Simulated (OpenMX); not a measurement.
# Nb3Au (Pm-3n) in OpenMX: notebook, part 2 of 2

OpenMX 3.8.5. The steps go on from the part before.

### Step 3. Single point, LDA, 17.73 Å³/atom

Input file Nb3Au.dat:

```
System.CurrrentDirectory             ./
System.Name                          Nb3Au
DATA.PATH                            ./DFT_DATA13
level.of.stdout                      1
level.of.fileout                     0
Species.Number                       2
<Definition.of.Atomic.Species
  Au  Au7.0-s3p2d2f1         Au_CA13
  Nb  Nb7.0-s3p2d2           Nb_CA13
Definition.of.Atomic.Species>

Atoms.Number                         8
Atoms.SpeciesAndCoordinates.Unit     FRAC
<Atoms.SpeciesAndCoordinates
    1  Au    0.5000000000    0.5000000000    0.5000000000   8.500  8.500
    2  Au    0.0000000000    0.0000000000    0.0000000000   8.500  8.500
    3  Nb    0.0000000000    0.5000000000    0.2500000000   6.500  6.500
    4  Nb    0.0000000000    0.5000000000    0.7500000000   6.500  6.500
    5  Nb    0.5000000000    0.2500000000    0.0000000000   6.500  6.500
    6  Nb    0.7500000000    0.0000000000    0.5000000000   6.500  6.500
    7  Nb    0.5000000000    0.7500000000    0.0000000000   6.500  6.500
    8  Nb    0.2500000000    0.0000000000    0.5000000000   6.500  6.500
Atoms.SpeciesAndCoordinates>

Atoms.UnitVectors.Unit               Ang
<Atoms.UnitVectors
     5.2150000000    0.0000000000    0.0000000000
     0.0000000000    5.2150000000    0.0000000000
     0.0000000000    0.0000000000    5.2150000000
Atoms.UnitVectors>

scf.XcType                           LDA
scf.SpinPolarization                 off
scf.ElectronicTemperature            580.226
scf.energycutoff                     400.0
scf.maxIter                          100
scf.EigenvalueSolver                 band
scf.Kgrid                            5 5 5
scf.Mixing.Type                      rmm-diisk
scf.Init.Mixing.Weight               0.05
scf.Min.Mixing.Weight                0.001
scf.Max.Mixing.Weight                0.3
scf.Mixing.History                   25
scf.Mixing.StartPulay                8
scf.criterion                        1.0e-8
MD.Type                              nomd
```

Potentials or basis: OpenMX 2013 LDA set, Au7.0-s3p2d2f1, Nb7.0-s3p2d2, fixed grid of 63 × 63 × 63 points.

Started as:

```sh
$ openmx Nb3Au.dat -nt 1 > Nb3Au.std
```

Nb3Au.out:

```text
Required cutoff energy (Ryd) for 3D-grids = 400.0000
      Used cutoff energy (Ryd) for 3D-grids = 403.3430, 403.3430, 403.3430
  Num. of grids of a-, b-, and c-axes = 63, 63, 63

  Num.Grid1.    63
  Num.Grid2.    63
  Num.Grid3.    63

  Cell_Volume =    957.104692745273 (Bohr^3)
  GridVol     =      0.003827699164 (Bohr^3)
  Cell vectors (bohr) of the grid cell (gtv)
    gtv_a =  0.156427317943,  0.000000000000,  0.000000000000
    gtv_b =  0.000000000000,  0.156427317943,  0.000000000000
    gtv_c =  0.000000000000,  0.000000000000,  0.156427317943
    |gtv_a| =  0.156427317943
    |gtv_b| =  0.156427317943
    |gtv_c| =  0.156427317943

***********************************************************

***********************************************************
                  SCF history at MD= 1
***********************************************************

   SCF=   1  NormRD=  1.000000000000  Uele= -118.605177863279
   SCF=   2  NormRD=  3.457164381458  Uele= -119.172898914471
   SCF=   3  NormRD=  3.388934292422  Uele= -119.202773837116
   SCF=   4  NormRD=  1.970870061120  Uele= -119.976438364049
   SCF=   5  NormRD=  1.239392748113  Uele= -120.704378395263
   SCF=   6  NormRD=  0.797945052114  Uele= -121.387918332782
   SCF=   7  NormRD=  0.508322475199  Uele= -121.763979944481
   SCF=   8  NormRD=  0.333296795909  Uele= -121.965856505223
   SCF=   9  NormRD=  0.041713685390  Uele= -122.218477437407
   SCF=  10  NormRD=  0.005286007184  Uele= -122.207398116075
   SCF=  11  NormRD=  0.005939089217  Uele= -122.202015892284
   SCF=  12  NormRD=  0.001562730644  Uele= -122.203615081070
   SCF=  13  NormRD=  0.005287854043  Uele= -122.203834554453
   SCF=  14  NormRD=  0.000090210935  Uele= -122.203938318331
   SCF=  15  NormRD=  0.000016820290  Uele= -122.203890485769
   SCF=  16  NormRD=  0.000013972754  Uele= -122.203891283794
   SCF=  17  NormRD=  0.000020457224  Uele= -122.203892331139
   SCF=  18  NormRD=  0.000001034448  Uele= -122.203892873936
   SCF=  19  NormRD=  0.000000365701  Uele= -122.203893150122
   SCF=  20  NormRD=  0.000000124636  Uele= -122.203893152938

***********************************************************
        Total energy (Hartree) at MD = 1
***********************************************************

  Uele.       -122.203893152938

  Ukin.        185.854891936708
  UH0.       -8664.883091012385
  UH1.           0.081777913500
  Una.        -240.142226763050
  Unl.          21.950898282442
  Uxc0.        -41.707579366111
  Uxc1.        -41.707579366111
  Ucore.      8217.752169483841
  Uhub.          0.000000000000
[... 297 lines left out ...]
  d3z^2-r^2   1    0.002767817  0.002767817   0.005535634   0.000000000
  dx^2-y^2    1    0.002767817  0.002767817   0.005535634   0.000000000
  dxy         1    0.006022264  0.006022264   0.012044528   0.000000000
  dxz         1    0.006022229  0.006022229   0.012044459   0.000000000
  dyz         1    0.006022226  0.006022226   0.012044452   0.000000000
   sum over m      0.023602353  0.023602353   0.047204706   0.000000000
   sum over m+mul  4.635401670  4.635401670   9.270803340   0.000000000
  f5z^2-3r^2  0    0.012312183  0.012312183   0.024624367   0.000000000
  f5xz^2-xr^2 0    0.015259766  0.015259766   0.030519531   0.000000000
  f5yz^2-yr^2 0    0.004608936  0.004608936   0.009217873   0.000000000
  fzx^2-zy^2  0    0.008507695  0.008507695   0.017015390   0.000000000
  fxyz        0    0.017608018  0.017608018   0.035216037   0.000000000
  fx^3-3*xy^2 0    0.005560077  0.005560077   0.011120153   0.000000000
  f3yx^2-y^3  0    0.016210880  0.016210880   0.032421760   0.000000000
   sum over m      0.080067555  0.080067555   0.160135110   0.000000000
   sum over m+mul  0.080067555  0.080067555   0.160135110   0.000000000

    2   Au          Up spin      Down spin     Sum           Diff
            multiple
  s           0    0.462069333  0.462069333   0.924138665   0.000000000
   sum over m      0.462069333  0.462069333   0.924138665   0.000000000
  s           1    0.019511120  0.019511120   0.039022239   0.000000000
   sum over m      0.019511120  0.019511120   0.039022239   0.000000000
  s           2    0.001821705  0.001821705   0.003643410   0.000000000
   sum over m      0.001821705  0.001821705   0.003643410   0.000000000
   sum over m+mul  0.483402157  0.483402157   0.966804315   0.000000000
  px          0    0.987815432  0.987815432   1.975630865   0.000000000
  py          0    0.987815438  0.987815438   1.975630877   0.000000000
  pz          0    0.987815437  0.987815437   1.975630874   0.000000000
   sum over m      2.963446308  2.963446308   5.926892616   0.000000000
  px          1    0.165515614  0.165515614   0.331031228   0.000000000
  py          1    0.165515633  0.165515633   0.331031265   0.000000000
  pz          1    0.165515527  0.165515527   0.331031053   0.000000000
   sum over m      0.496546773  0.496546773   0.993093546   0.000000000
   sum over m+mul  3.459993081  3.459993081   6.919986162   0.000000000
  d3z^2-r^2   0    0.911988250  0.911988250   1.823976499   0.000000000
  dx^2-y^2    0    0.911988247  0.911988247   1.823976494   0.000000000
  dxy         0    0.929271195  0.929271195   1.858542391   0.000000000
  dxz         0    0.929271226  0.929271226   1.858542452   0.000000000
  dyz         0    0.929271185  0.929271185   1.858542370   0.000000000
   sum over m      4.611790103  4.611790103   9.223580206   0.000000000
  d3z^2-r^2   1    0.002778807  0.002778807   0.005557613   0.000000000
  dx^2-y^2    1    0.002778794  0.002778794   0.005557589   0.000000000
  dxy         1    0.006025577  0.006025577   0.012051154   0.000000000
  dxz         1    0.006025612  0.006025612   0.012051224   0.000000000
  dyz         1    0.006025593  0.006025593   0.012051186   0.000000000
   sum over m      0.023634383  0.023634383   0.047268766   0.000000000
   sum over m+mul  4.635424486  4.635424486   9.270848972   0.000000000
  f5z^2-3r^2  0    0.012313155  0.012313155   0.024626311   0.000000000
  f5xz^2-xr^2 0    0.004609030  0.004609030   0.009218061   0.000000000
  f5yz^2-yr^2 0    0.015261024  0.015261024   0.030522047   0.000000000
  fzx^2-zy^2  0    0.008508162  0.008508162   0.017016325   0.000000000
  fxyz        0    0.017608260  0.017608260   0.035216519   0.000000000
  fx^3-3*xy^2 0    0.016212284  0.016212284   0.032424567   0.000000000
  f3yx^2-y^3  0    0.005560306  0.005560306   0.011120611   0.000000000
   sum over m      0.080072221  0.080072221   0.160144441   0.000000000
   sum over m+mul  0.080072221  0.080072221   0.160144441   0.000000000

    3   Nb          Up spin      Down spin     Sum           Diff
            multiple
  s           0    0.997834484  0.997834484   1.995668968   0.000000000
   sum over m      0.997834484  0.997834484   1.995668968   0.000000000
  s           1    0.286539185  0.286539185   0.573078369   0.000000000
   sum over m      0.286539185  0.286539185   0.573078369   0.000000000
  s           2    0.011055538  0.011055538   0.022111075   0.000000000
   sum over m      0.011055538  0.011055538   0.022111075   0.000000000
   sum over m+mul  1.295429206  1.295429206   2.590858413   0.000000000
  px          0    0.992390872  0.992390872   1.984781743   0.000000000
  py          0    0.992388615  0.992388615   1.984777230   0.000000000
  pz          0    0.976755788  0.976755788   1.953511576   0.000000000
   sum over m      2.961535275  2.961535275   5.923070550   0.000000000
  px          1    0.136597984  0.136597984   0.273195969   0.000000000
[... 164 lines left out ...]
  d3z^2-r^2   0    0.353596892  0.353596892   0.707193784   0.000000000
  dx^2-y^2    0    0.417122249  0.417122249   0.834244499   0.000000000
  dxy         0    0.373878642  0.373878642   0.747757285   0.000000000
  dxz         0    0.373875893  0.373875893   0.747751785   0.000000000
  dyz         0    0.348910596  0.348910596   0.697821191   0.000000000
   sum over m      1.867384272  1.867384272   3.734768544   0.000000000
  d3z^2-r^2   1   -0.005312869 -0.005312869  -0.010625739   0.000000000
  dx^2-y^2    1    0.001594751  0.001594751   0.003189501   0.000000000
  dxy         1   -0.010217109 -0.010217109  -0.020434219   0.000000000
  dxz         1   -0.010217816 -0.010217816  -0.020435631   0.000000000
  dyz         1   -0.008143100 -0.008143100  -0.016286199   0.000000000
   sum over m     -0.032296143 -0.032296143  -0.064592287   0.000000000
   sum over m+mul  1.835088128  1.835088128   3.670176257   0.000000000

***********************************************************
       xyz-coordinates (Ang) and forces (Hartree/Bohr)
***********************************************************

<coordinates.forces
  8
    1    Au     2.60750   2.60750   2.60750   0.000000000418  0.000000000561  0.000000000990
    2    Au     0.00000   0.00000   0.00000  -0.000000000255 -0.000000000561 -0.000000000991
    3    Nb     0.00000   2.60750   1.30375  -0.000000079543  0.000000051637 -0.000078821134
    4    Nb     0.00000   2.60750   3.91125   0.000000079588 -0.000000051788  0.000078821134
    5    Nb     2.60750   1.30375   0.00000  -0.000000023658 -0.000078941067 -0.000000014636
    6    Nb     3.91125   0.00000   2.60750   0.000078891118 -0.000000011648  0.000000003012
    7    Nb     2.60750   3.91125   0.00000   0.000000023523  0.000078941067  0.000000014902
    8    Nb     1.30375   0.00000   2.60750  -0.000078891191  0.000000011799 -0.000000003277
coordinates.forces>

***********************************************************
       Fractional coordinates of the final structure
***********************************************************

     1     Au     0.50000000000000   0.50000000000000   0.50000000000000
     2     Au     0.00000000000000   0.00000000000000   0.00000000000000
     3     Nb     0.00000000000000   0.50000000000000   0.25000000000000
     4     Nb     0.00000000000000   0.50000000000000   0.75000000000000
     5     Nb     0.50000000000000   0.25000000000000   0.00000000000000
     6     Nb     0.75000000000000   0.00000000000000   0.50000000000000
     7     Nb     0.50000000000000   0.75000000000000   0.00000000000000
     8     Nb     0.25000000000000   0.00000000000000   0.50000000000000
```

Hardware: 1 thread of Arm Neoverse V1, shared host.

Results:

| Property | Result |
| --- | --- |
| Free energy | -15314.7206 eV |
| Band gap on the k mesh | none (metal or under the smearing width) |
| Mulliken charges | Au -0.32; Nb +0.11 e |

Caveat: Mulliken charges move with the basis; the basis of atomic orbitals isn't converged, which shifts pressures, moduli and gaps.

### Step 4. Single point, LDA, 17.37 Å³/atom (volume scaled by 0.98)

Edit Nb3Au.dat of step 3 so:

```diff
@@ -26,5 +26,5 @@
 <Atoms.UnitVectors
-     5.2150000000    0.0000000000    0.0000000000
-     0.0000000000    5.2150000000    0.0000000000
-     0.0000000000    0.0000000000    5.2150000000
+     5.1799989454    0.0000000000    0.0000000000
+     0.0000000000    5.1799989454    0.0000000000
+     0.0000000000    0.0000000000    5.1799989454
 Atoms.UnitVectors>
@@ -34,3 +34,2 @@
 scf.ElectronicTemperature            580.226
-scf.energycutoff                     400.0
 scf.maxIter                          100
@@ -46 +45,3 @@
 MD.Type                              nomd
+scf.Ngrid                            63 63 63
+scf.energycutoff                     400.0
```

Started as:

```sh
$ openmx Nb3Au.dat -nt 1 > Nb3Au.std
```

Hardware: 1 thread of Arm Neoverse V1, shared host.

It converged, with:

* Free energy: -15314.7719 eV
* Band gap on the k mesh: none (metal or under the smearing width)
* Mulliken charges: Au -0.34; Nb +0.11 e

Caveat: Mulliken charges move with the basis; the basis of atomic orbitals isn't converged, which shifts pressures, moduli and gaps.

### Step 5. Single point, LDA, 18.08 Å³/atom (volume scaled by 1.02)

Edit Nb3Au.dat of step 4 so:

```diff
@@ -26,5 +26,5 @@
 <Atoms.UnitVectors
-     5.1799989454    0.0000000000    0.0000000000
-     0.0000000000    5.1799989454    0.0000000000
-     0.0000000000    0.0000000000    5.1799989454
+     5.2495374304    0.0000000000    0.0000000000
+     0.0000000000    5.2495374304    0.0000000000
+     0.0000000000    0.0000000000    5.2495374304
 Atoms.UnitVectors>
```

Started as:

```sh
$ openmx Nb3Au.dat -nt 1 > Nb3Au.std
```

It converged, with:

| Item | Value |
| --- | --- |
| Free energy | -15314.5996 eV |
| Band gap on the k mesh | none (metal or under the smearing width) |
| Mulliken charges | Au -0.30; Nb +0.10 e |

Caveat: Mulliken charges move with the basis; the basis of atomic orbitals isn't converged, which shifts pressures, moduli and gaps.

### Step 6. Single point, LDA, 17.02 Å³/atom (volume scaled by 0.96)

Edit Nb3Au.dat of step 5 so:

```diff
@@ -26,5 +26,5 @@
 <Atoms.UnitVectors
-     5.2495374304    0.0000000000    0.0000000000
-     0.0000000000    5.2495374304    0.0000000000
-     0.0000000000    0.0000000000    5.2495374304
+     5.1445183871    0.0000000000    0.0000000000
+     0.0000000000    5.1445183871    0.0000000000
+     0.0000000000    0.0000000000    5.1445183871
 Atoms.UnitVectors>
```

Potentials or basis: OpenMX 2013 LDA set, Au7.0-s3p2d2f1, Nb7.0-s3p2d2, fixed grid of 63 × 63 × 63 points.

Started as:

```sh
$ openmx Nb3Au.dat -nt 1 > Nb3Au.std
```

The run converged. Its results:

| Item | Value |
| --- | --- |
| Free energy | -15314.7442 eV |
| Band gap on the k mesh | none (metal or under the smearing width) |
| Mulliken charges | Au -0.36; Nb +0.12 e |

Caveat: Mulliken charges move with the basis; the basis of atomic orbitals isn't converged, which shifts pressures, moduli and gaps.

### Step 7. Single point, LDA, 18.44 Å³/atom (volume scaled by 1.04)

Edit Nb3Au.dat of step 6 so:

```diff
@@ -26,5 +26,5 @@
 <Atoms.UnitVectors
-     5.1445183871    0.0000000000    0.0000000000
-     0.0000000000    5.1445183871    0.0000000000
-     0.0000000000    0.0000000000    5.1445183871
+     5.2836262909    0.0000000000    0.0000000000
+     0.0000000000    5.2836262909    0.0000000000
+     0.0000000000    0.0000000000    5.2836262909
 Atoms.UnitVectors>
```

Started as:

```sh
$ openmx Nb3Au.dat -nt 1 > Nb3Au.std
```

It converged, with:

- Free energy: -15314.4159 eV
- Band gap on the k mesh: none (metal or under the smearing width)
- Mulliken charges: Au -0.29; Nb +0.10 e

Caveat: Mulliken charges move with the basis; the basis of atomic orbitals isn't converged, which shifts pressures, moduli and gaps.

### Step 8. Single point, LDA, 16.66 Å³/atom (volume scaled by 0.94)

Edit Nb3Au.dat of step 7 so:

```diff
@@ -26,5 +26,5 @@
 <Atoms.UnitVectors
-     5.2836262909    0.0000000000    0.0000000000
-     0.0000000000    5.2836262909    0.0000000000
-     0.0000000000    0.0000000000    5.2836262909
+     5.1085415570    0.0000000000    0.0000000000
+     0.0000000000    5.1085415570    0.0000000000
+     0.0000000000    0.0000000000    5.1085415570
 Atoms.UnitVectors>
```

Started as:

```sh
$ openmx Nb3Au.dat -nt 1 > Nb3Au.std
```

Results (log left out):

```
Free energy            : -15314.6287 eV
Band gap on the k mesh : none (metal or under the smearing width)
Mulliken charges       : Au -0.38; Nb +0.13 e
```

Caveat: Mulliken charges move with the basis; the basis of atomic orbitals isn't converged, which shifts pressures, moduli and gaps.

### Step 9. Single point, LDA, 18.79 Å³/atom (volume scaled by 1.06)

Edit Nb3Au.dat of step 8 so:

```diff
@@ -26,5 +26,5 @@
 <Atoms.UnitVectors
-     5.1085415570    0.0000000000    0.0000000000
-     0.0000000000    5.1085415570    0.0000000000
-     0.0000000000    0.0000000000    5.1085415570
+     5.3172808689    0.0000000000    0.0000000000
+     0.0000000000    5.3172808689    0.0000000000
+     0.0000000000    0.0000000000    5.3172808689
 Atoms.UnitVectors>
```

Potentials or basis: OpenMX 2013 LDA set, Au7.0-s3p2d2f1, Nb7.0-s3p2d2, fixed grid of 63 × 63 × 63 points.

Started as:

```sh
$ openmx Nb3Au.dat -nt 1 > Nb3Au.std
```

Hardware: 1 thread of Arm Neoverse V1, shared host.

Results (log left out):

```
Free energy            : -15314.1761 eV
Band gap on the k mesh : none (metal or under the smearing width)
Mulliken charges       : Au -0.27; Nb +0.09 e
```

Caveat: Mulliken charges move with the basis; the basis of atomic orbitals isn't converged, which shifts pressures, moduli and gaps.

### Step 10. Equation of state, LDA

No new run: the results of the series are fitted here.

The run converged. Its results:

```yaml
Equilibrium_volume: 17.31 Å³/atom
Bulk_modulus: 221 GPa
Pressure_derivative_of_the_bulk_modulus: 4.5
```

Energy against volume, from the lowest point:
```tsv
volume (Å³/atom)	energy (meV/atom)
16.665	17.90
17.019	3.46
17.374	0.00
17.729	6.41
18.083	21.53
18.438	44.50
18.792	74.47
```

Caveat: volumes in these bases differ from converged ones by about 1 %, for some elements by several; the basis of atomic orbitals isn't converged, which shifts pressures, moduli and gaps. The run has no spin-orbit coupling, so splittings on Au are missing.
